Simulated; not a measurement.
# Gradients around a point defect in ZnF2 with Se replacing F

Defect: Se replacing F, cell charge -1, 24 atoms; a supercell of ZnF2 (space group Pbcn) built from a computed structure from the Materials Project (it need not be an observed phase), with the ions relaxed around the defect (PBE).

```
Zn Se F
1.0
     0.00000    5.65624    5.14289
     4.68135    0.00000    5.14289
     4.68135    5.65624    0.00000
Zn Se F
8 1 15
Direct
  0.45787 0.29592 0.21362
  0.97867 0.77996 0.70346
  0.54731 0.71076 0.27733
  0.06065 0.21103 0.80219
  0.05213 0.21062 0.27626
  0.54136 0.69789 0.79047
  0.50710 0.28024 0.68327
  0.96077 0.78764 0.20429
  0.88748 0.15626 0.66604
  0.47277 0.60523 0.12771
  0.78213 0.12173 0.12794
  0.30887 0.61603 0.58997
  0.36907 0.22038 0.54054
  0.86844 0.70097 0.04697
  0.39896 0.03925 0.21690
  0.88069 0.55103 0.74114
  0.12071 0.46650 0.29061
  0.57902 0.94936 0.79630
  0.16226 0.27942 0.95322
  0.65169 0.75570 0.46227
  0.71141 0.37469 0.34277
  0.20844 0.87064 0.89585
  0.44431 0.43613 0.90408
  0.04789 0.88261 0.34680
```

Sites (sets of like atoms) are named by element and the number of their first atom in this list.

The defect sits at fractional position (0.8875, 0.1563, 0.6660).

Computed with an electronic-structure code: DFT, PBE, plane waves and PAW, scalar-relativistic, 420 eV cutoff, Γ-centred 3×3×3 k-points, Fermi–Dirac smearing 0.01 eV, cell charge -1.

Conventions: |V_zz| ≥ |V_yy| ≥ |V_xx|, η = (V_xx − V_yy)/V_zz, C_Q = eQV_zz/h.

Moments used: Q(67Zn) = 122.0 mb. A dash for C_Q marks nuclei without such a moment.

The last gradient column comes from a run on the pure host: its own cell of 12 atoms at the same lattice, PBE, 6×5×5 k-points, ions relaxed with PBE. Small differences can come from the two k-meshes. Its pressure is 6 GPa.

Task: List the sites by distance from the defect with their parameters.

Result: The run is not spin-polarised.

| site | atoms alike | distance (Å) | V_zz (10²¹ V/m²) | η | C_Q (MHz) | V_zz (η) in the pure host |
| --- | --- | --- | --- | --- | --- | --- |
| Se | 1 | 0.00 | -6.64 | 0.98 | – | F -8.62 (0.60) |
| Zn2 | 1 | 2.28 | -7.17 | 0.39 | -21.2 | -0.97 (0.11) |
| Zn4 | 1 | 2.29 | -6.13 | 0.53 | -18.1 | -0.97 (0.11) |
| Zn5 | 1 | 2.31 | -7.48 | 0.12 | -22.1 | -0.97 (0.11) |
| Zn7 | 1 | 2.53 | 1.96 | 0.26 | 5.79 | -0.97 (0.11) |
| F23 | 1 | 2.82 | -9.05 | 0.34 | – | -8.62 (0.60) |
| F18 | 1 | 2.86 | 9.06 | 0.32 | – | -8.62 (0.60) |
| F21 | 1 | 2.88 | -7.09 | 0.38 | – | -8.62 (0.60) |
| F17 | 1 | 2.92 | -7.96 | 0.88 | – | -8.62 (0.60) |
| F11 | 1 | 2.93 | -8.93 | 0.87 | – | -8.62 (0.60) |
| F24 | 1 | 2.97 | -7.20 | 0.58 | – | -8.62 (0.60) |
| F16 | 1 | 2.99 | -8.53 | 0.21 | – | -8.62 (0.60) |
| F10 | 1 | 4.27 | -8.25 | 0.70 | – | -8.62 (0.60) |
| Zn3 | 1 | 4.34 | -2.62 | 0.50 | -7.71 | -0.97 (0.11) |

The nearest sites are listed, then the nearest (where missing) and the farthest of each element: 14 of 24 sites, with |V_zz| up to 8.66 on the others.

Against the pure host, among the host's own atoms, the gradient tensor moves most on Zn2 at 2.28 Å, by 7.58 along its most changed direction (V_zz from -0.97 to -7.17, now along another axis); on Zn3, the farthest listed (4.34 Å), it moves by 1.97. On Zn2, Zn4, Zn7 and F18 the largest value lies along another axis than in the host, so the two V_zz can't be compared directly.

The impurity has 4 Zn at 2.28–2.53 Å. It stands 0.6 Å off the host's site.

The defect repeats with the cell of 24 atoms, so it feels its images. Zn3 lies about as near to a second image as to the first, so V_zz and η there (zeros too) aren't those beside a lone defect. A uniform background compensates the cell's charge. The cell keeps the host's lattice, and with the defect in it the PBE pressure is 13 GPa (in a charged cell this depends on the convention for the mean potential). Where η is near 1 the sign of V_zz means little.

The relaxation (7 steps) took 8.9 min of wall time (8.9 min of CPU time) and 0.85 GiB at its peak, on 1 thread of Arm Neoverse V2 (aarch64; 8 cores open to the job, memory cap 3.0 GiB, no GPU), a shared host with a load of 1.2 a core.
